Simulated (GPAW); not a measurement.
Cu2O (Cuprite) in GPAW: convergence with empty bands an atom in the response

Input of the first run (empty bands an atom in the response 2); the others differ in this setting and in those tied to it:

Contents of run.py:

```python
import numpy as np
from ase.dft.bandgap import bandgap
from ase.io import read, write
from gpaw import GPAW, PW
from gpaw.response.df import DielectricFunction

atoms = read('POSCAR')

calc = GPAW(mode=PW(600),
            xc='PBE',
            kpts={'size': (5, 5, 5), 'gamma': True},
            occupations={'name': 'fermi-dirac', 'width': 0.001},
            nbands=51,
            convergence={'density': 1e-06},
            maxiter=150,
            txt='gpaw.txt')
atoms.calc = calc
energy = atoms.get_potential_energy()
calc.write('gs.gpw')
write('result.traj', atoms)
print(f'Energy: {energy:.6f} eV')
print('Fermi level:', round(calc.get_fermi_level(), 4), 'eV')
print(f'Gap: {bandgap(calc)[0]:.4f} eV, direct: {bandgap(calc, direct=True)[0]:.4f} eV')

for size in [(7, 7, 7)]:
    name = 'x'.join(str(n) for n in size)
    dense = calc.fixed_density(kpts={'size': size, 'gamma': True},
                               nbands=46, convergence={'bands': 40},
                               update_fermi_level=True, txt=f'dense-{name}.txt')
    dense.write(f'{name}.gpw', mode='all')
    df = DielectricFunction(f'{name}.gpw', frequencies=np.array([0.0]), hilbert=False, eta=0.001,
                            ecut=80, nbands=40, intraband=False, txt=f'df-{name}.txt')
    for xc in ['RPA']:
        for direction in ['x', 'y', 'z', [0, 1, 1], [1, 0, 1], [1, 1, 0]]:
            e0, e = df.get_macroscopic_dielectric_constant(xc=xc, direction=direction)
            print(f'{name} {xc} {direction}: {e0:.4f} without, {e:.4f} with local fields')
```

File POSCAR:

```
Cu2O
1.0
    4.2600000000      0.0000000000      0.0000000000
    0.0000000000      4.2600000000      0.0000000000
    0.0000000000      0.0000000000      4.2600000000
Cu O
4 2
Direct
    0.7500000000      0.2500000000      0.7500000000
    0.7500000000      0.7500000000      0.2500000000
    0.2500000000      0.7500000000      0.7500000000
    0.2500000000      0.2500000000      0.2500000000
    0.5000000000      0.5000000000      0.5000000000
    0.0000000000      0.0000000000      0.0000000000
```

Potentials or basis: GPAW PAW data sets (gpaw-data 1.2.1), pw.

Launch:

```sh
$ OMP_NUM_THREADS=1 python run.py
```

Hardware: 1 thread of Arm Neoverse N1, on a shared host.

```tsv
empty bands an atom in the response	dielectric constant	SCF cycles	CPU time (s)	peak memory (GiB)
2	8.860	13	130	0.39
3	8.963	13	130	0.4
5	9.026	13	180	0.42
8	9.064	13	260	0.44
12	9.078	13	470	0.47
18	9.086	13	780	0.52
26	9.092	13	1200	0.58
```

Against the tightest run, the dielectric constant stays within 0.05 from 8 on. The tightest run that finished is the yardstick and may itself not be fully converged.

Caveat, for the tightest run too: the gap is small at this level, which inflates the dielectric constant; the long-wavelength limit can be off by several per cent where d states take part; an odd mesh through Γ misses points on the zone boundary, where band edges often lie.
